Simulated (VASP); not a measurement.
Runs of VASP 6.6.1 on CaMn2P2. The structure is trigonal, space group P-3m1 (No. 164). The conventional cell has a = 3.795 Å, b = 3.795 Å, c = 6.782 Å, α = 90.00°, β = 90.00°, γ = 120.00°. Mn (site symmetry 3m) is surrounded by 4 P at 2.27 to 2.30 Å. Around Ca (site symmetry -3m) lie 6 P at 2.91 Å. P (site symmetry 3m) is surrounded by 4 Mn at 2.27 to 2.30 Å. The cell is a database's computed one.

| spin | other keys | gap on the mesh (eV) | pressure (GPa) | moment (μB) | largest force (eV/Å) |
| --- | --- | --- | --- | --- | --- |
| off | - | none | (b) | - | 1.19 |
| collinear, ferromagnetic start | AMIX = 0.2; BMIX = 0.0001; AMIX_MAG = 0.8; BMIX_MAG = 0.0001; ISYM = 0 | none | -4.8 | 3.74 | 0.32 |
| collinear, ferromagnetic start | - | none | (a) | 3.75 | 0.32 |
| collinear, antiferromagnetic start | - | none | -0.7 | 0.00 | 0.29 |
| collinear, ferrimagnetic start | - | none | -0.7 | 0.00 | 0.29 |
| collinear, random start | - | none | -0.7 | 0.00 | 0.29 |

Alike in all rows: task single point; level PBEsol; potentials or basis VASP PAW PBE potentials, release 64 (Mn_pv, Ca_sv, P); cell as given; k mesh 6 × 6 × 3; cutoff (eV) 520; smearing fermi-dirac 0.05 eV.

Question: Fill in the values left out.

Answer: (a) -4.9; (b) -9.3.

Caveats: the PAW data sets were made with another functional, which shifts forces and pressure a little; the moment fell far below its start of 5.5 μB, so a state of higher moment may lie lower in energy (some runs).

A gap of «none» marks a metal or a gap under the smearing width.

Cost: 6 timed runs behind this (PBEsol single point; inputs of 5 atoms) needed 35 s to 5.2 min of wall time each (median 97 s), on one MPI rank of AMD EPYC 7R13 (Zen 3). Launch command: `mpirun -np 1 vasp_std > vasp.out`. The hosts were shared with other jobs, which can slow a run.
